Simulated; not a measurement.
**TaRu under changes of volume**

One of the cells (16.185 Å³/atom); the others are scaled copies at fixed shape and fractional positions:

```
Ta Ru
1.0
     3.18700    0.00000    0.00000
     0.00000    3.18700    0.00000
     0.00000    0.00000    3.18700
Ta Ru
1 1
Direct
  0.50000 0.50000 0.50000
  0.00000 0.00000 0.00000
```

| Item | Value |
| --- | --- |
| Program | unnamed code |
| Functional | r2SCAN |
| Potentials or basis | all-electron LAPW, scalar-relativistic |
| Cutoff | 271 eV (chosen from the basis error) |
| Basis error allowed | 0.001 eV/atom |
| k mesh | 8 × 8 × 8 |
| Occupations | fermi-dirac, width 0.05 eV |
| Spin | no spin polarisation |

| volume (Å³/atom) | energy over the lowest point (meV/atom) | pressure (GPa) |
| --- | --- | --- |
| 15.214 | ? | ? |
| 15.538 | 0.57 | 3.2 |
| 15.861 | 0.00 | -2.3 |
| 16.185 | 10.06 | -7.3 |
| 16.509 | 29.60 | -11.7 |
| 16.833 | 57.62 | -15.7 |
| 17.156 | 93.23 | -19.3 |

What does the run at 15.214 Å³/atom give?

Energy over the lowest point 12.98 meV/atom; pressure 9.4 GPa.

Worked out: A Birch-Murnaghan fit of order 3 (a polynomial in V^(-2/3)) to the other rows has its minimum at 15.71 Å³/atom with B0 = V·E''(V) = 267 GPa and B' = 4.3. It gives 12.92 meV/atom at 15.214 Å³/atom, against the run's 12.98, and -dE/dV = 9.3 GPa, against 9.4.

Energies are extrapolated to zero smearing.

The runs don't all hold the same shells in valence.

Time and hardware: 7 timed runs behind this (r2SCAN single point; inputs of 2 atoms) took 20 to 28 s of wall time each (median 23 s), on one thread of Intel Xeon at 2.7 GHz. Launch command: `dft run input.yaml --threads 1 --pin off --max-ram 3072MiB --backend cpu --events-out ev --progress --plain --runs-dir out`. The hosts were shared with other jobs. The program was a development build.
